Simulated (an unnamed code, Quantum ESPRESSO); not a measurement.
Moving the pressure in TiMo

The cell as given:

```
Mo Ti
1.0
     1.59357   -2.36042    0.00000
     1.59357    2.36042    0.00000
     0.00000    0.00000    4.25072
Mo Ti
1 1
Direct
  0.00000 0.00000 0.00000
  0.50000 0.50000 0.50000
```

The cell comes from a database or a generator and needn't be the stable form of this composition.

Kept alike: task relaxation of cell and atoms; functional PBEsol; k mesh 10 × 10 × 6; occupations fermi-dirac, width 0.05 eV; no spin polarisation. Program: unnamed code, all-electron LAPW, scalar-relativistic. The mesh is that of the run's cell of 2 atoms. No spin-orbit coupling.

| pressure, P (GPa) | volume (Å³/atom) | first edge of the run's cell (Å) | third edge of the run's cell (Å) |
| --- | --- | --- | --- |
| 0 | 15.396 | 2.792 | 4.241 |
| 5 | 15.013 | 2.770 | 4.202 |
| 10 | 14.671 | 2.750 | 4.168 |
| 20 | 14.080 | 2.716 | 4.106 |

The relaxations keep at least the cell's symmetry (Cmmm). For a metal such a mesh leaves the last digits unconverged. Runs of this series that gave no sound value for these columns are left out. The runs follow the start's structure, whether or not it is the stable one at these pressures. P is the pressure aimed at, which the runs meet within some hundredths to tenths of a GPa.

The volume falls from 15.396 to 14.080 Å³/atom between 0 and 20 GPa. The volume falls ever more slowly, since the solid stiffens under load. At the pressures aimed at, which the runs meet within some tenths of a GPa, the step from 0 to 5 GPa gives a mean bulk modulus near 198 GPa, the last step 243 GPa. A twin series (Quantum ESPRESSO, GBRV 1.5 PBEsol) moves it by -1.3100 between 0 and 20, against -1.3160 Å³/atom here. The first edge of the run's cell falls from 2.792 to 2.716 Å between 0 and 20 GPa. A twin series (Quantum ESPRESSO, GBRV 1.5 PBEsol) moves it by -0.0752 between 0 and 20, against -0.0751 Å here. The third edge of the run's cell falls from 4.241 to 4.106 Å between 0 and 20 GPa. A twin series (Quantum ESPRESSO, GBRV 1.5 PBEsol) moves it by -0.1339 between 0 and 20, against -0.1350 Å here.

Wall times with 2 atoms in the input: PBEsol cell relaxation in the unnamed code (4 runs), 3.1 to 4.7 min each on one thread of Intel Xeon at 2.5 GHz (Skylake/Cascade Lake). Each time covers all that its run computed. The hosts were shared, so the times are rough. The unnamed code was a development build. Quantum ESPRESSO was version 7.5.
